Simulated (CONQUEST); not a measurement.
# LaBiSe2O under changes of volume

One of the cells (25.614 Å³/atom); the others are scaled copies at fixed shape and fractional positions:

```
CELL_PARAMETERS angstrom
4.15404 0.00000 0.00000
0.00000 4.15404 0.00000
0.00000 0.00000 14.84367
ATOMIC_POSITIONS crystal
Bi 0.00000 0.50000 0.36734
Bi 0.50000 0.00000 0.63266
La 0.00000 0.50000 0.91834
La 0.50000 0.00000 0.08167
Se 0.00000 0.50000 0.60668
Se 0.50000 0.00000 0.39332
Se 0.00000 0.50000 0.18844
Se 0.50000 0.00000 0.81156
O 0.50000 0.50000 0.00000
O 0.00000 0.00000 0.00000
```

The cell comes from a database or a generator and needn't be the stable form of this composition.

```yaml
Program: CONQUEST 1.3
Functional: PBEsol
Potentials_or_basis: PseudoDojo NC PBEsol, DZP, grid of 48 × 48 × 160 points
k_mesh: 7 × 7 × 2
Occupations: fermi-dirac, width 0.05 eV
Spin: no spin polarisation
```

```csv
volume (Å³/atom),energy over the lowest point (meV/atom),pressure (GPa),gap on the mesh (eV),largest force (eV/Å)
24.077,?,?,?,?
24.590,1.74,1.4,0.68,0.536
25.102,0.00,-0.3,0.65,0.401
25.614,3.34,-1.8,0.62,0.310
26.127,11.34,-3.2,0.59,0.302
26.639,23.35,-4.4,0.56,0.424
27.151,39.05,-5.5,0.54,0.626
```

Question: What does the run at 24.077 Å³/atom give?

Answer: Energy over the lowest point 9.06 meV/atom; pressure 3.3 GPa; gap on the mesh 0.71 eV; largest force 0.803 eV/Å.

Worked out: A Birch-Murnaghan fit of order 3 (a polynomial in V^(-2/3)) to the other rows has its minimum at 25.01 Å³/atom with B0 = V·E''(V) = 80 GPa and B' = 4.5 at fixed shape and positions, which overstates the stiffness. It gives 9.25 meV/atom at 24.077 Å³/atom, against the run's 9.06, and -dE/dV = 3.3 GPa, against 3.3. A straight line through the other rows of the gap, of slope -1.44 eV per unit of ln V, extrapolates to 0.71 eV, against the run's 0.71.

Energies are extrapolated to zero smearing.

Caveats: spin-orbit coupling is left out, which as a rule narrows the gap of such compounds by several tenths of an eV; an odd mesh through Γ misses points on the zone boundary, where band edges often lie; the basis of atomic orbitals isn't converged, which shifts pressures, moduli and gaps.

Run times: 7 timed runs behind this (PBEsol equation of state) took 5 to 5.8 min of wall time each (median 5.7 min), on one thread of AMD EPYC 9R14 (Zen 4). Launch command: `OMP_NUM_THREADS=1 Conquest`. The hosts were shared with other jobs, which can slow a run.
